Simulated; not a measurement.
A surface is cut from this relaxed crystal of Sn2Pt:

Space group Fm-3m (No. 225). a = 6.553 Å, b = 6.553 Å, c = 6.553 Å, α = 90.00°, β = 90.00°, γ = 90.00°
```
atom  site  symmetry       x       y       z
  Sn    8c      -43m  0.2500  0.7500  0.7500
  Pt    4a      m-3m  0.0000  0.0000  0.0000
```

Miller indices refer to the conventional cell of Fm-3m (No. 225), a = 6.553 Å, b = 6.553 Å, c = 6.553 Å, α = 90.00°, β = 90.00°, γ = 90.00°.

The (111) slab of 9 planes, 10.4 Å thick with 15 Å of vacuum as cut; outer planes Pt (top) and Sn (bottom).

The calculation used an electronic-structure code, DFT PBE, scalar-relativistic, plane waves, PAW. Cutoff 420 eV; k points 9×9×1 on the computed 9-atom cell (Γ-centred); Gaussian smearing, width 0.10 eV; no spin polarisation. A dipole correction removes the field between periodic images along c.

The slab's inner planes relax by over 3 % too, so it holds no bulk-like region.

With the atoms at the bulk's places:

```
Surface energy (mean of both faces)   : 1.13 J/m²
Work function                         : 4.54 eV (top), 4.11 eV (bottom)
Dipole of the slab along +c, per cell : -0.0439 e·Å
```

(1) What changes when all atoms relax?

With no bulk-like middle, the error of these values can't be bounded. The cut goes through a narrower spacing than the widest between these planes, so another termination is probably cheaper.

Spin-orbit coupling is left out, which matters for the bands of heavy elements.

## Answers

(1) The energy falls by 0.243 J/m² a face, and the largest move is 0.29 Å.

```yaml
Surface_energy_mean_of_both_faces: 0.88 J/m²
Work_function: 4.66 eV (top), 4.19 eV (bottom)
Dipole_of_the_slab_along_+c_per_cell: -0.0474 e·Å
```

| plane (bottom to top) | atoms | spacing to next, bulk (Å) | relaxed (Å) | change (%) |
| --- | --- | --- | --- | --- |
| 1 | Sn | 1.892 | 1.562 | -17.4 |
| 2 | Sn | 0.946 | 1.244 | +31.5 |
| 3 | Pt | 0.946 | 0.904 | -4.4 |
| 4 | Sn | 1.892 | 1.861 | -1.6 |
| 5 | Sn | 0.946 | 0.992 | +4.8 |
| 6 | Pt | 0.946 | 0.849 | -10.3 |
| 7 | Sn | 1.892 | 2.182 | +15.3 |
| 8 | Sn | 0.946 | 0.413 | -56.3 |
| 9 | Pt |  |  |  |

γ = (E_slab − N·E_bulk)/2A = 2.047 eV / (2 × 18.60 Å²) = 55.0 meV/Å² = 0.88 J/m², with N = 9 atoms. The cut crosses 4 bonds a cell (neighbours within 10 % of the shortest distances), so each costs 0.51 eV on this count. The top two spacings change in opposite senses (-56.3 and +15.3 %). The faces differ by 0.46 eV because the slab carries a dipole: a dipole layer of p per area A shifts the vacuum level by e·p/(ε0·A) = 180.95 V·Å × 0.0474 e·Å / 18.60 Å² = 0.46 eV.

Relaxation mainly restores bonding to atoms that lost neighbours. The outer Pt has lost half of its eight Sn neighbours and sinks until it lies almost within the Sn plane below (-56.3 %). This shortens its remaining Pt–Sn bonds, even though the next spacing widens. On the other face the outermost Sn keeps only one of its four Pt neighbours, directly beneath it. That separation barely changes, while the Sn plane in between shifts outward, probably to strengthen Sn–Sn contacts.

The higher work function on the Pt face fits the greater electronegativity of Pt, which leaves the outward side of the surface dipole negative. Rigid ionic charges don't explain the relaxed values, however: flattening the Pt–Sn layer should weaken that dipole, yet the work function there rises from 4.54 to 4.66 eV. Redistribution of the metallic electrons probably outweighs the geometric effect. The mean surface energy doesn't show which of the two faces is cheaper.

Wall-clock times, where recorded: PBE single point (2 runs, 3 to 9 atoms), 1.1 to 21 s each; PBE cell relaxation (3 atoms), 14 s; PBE relaxation (9 atoms), 1.8 min. They ran on 4 threads of Arm Neoverse V2. Launch command: `dft run input.yaml --threads 4 --pin off --max-ram 10240MiB --backend cpu --events-out ev --progress --plain --runs-dir out`. Each time covers all that its run computed. The hosts were shared, so the times are rough. The program was a development build.
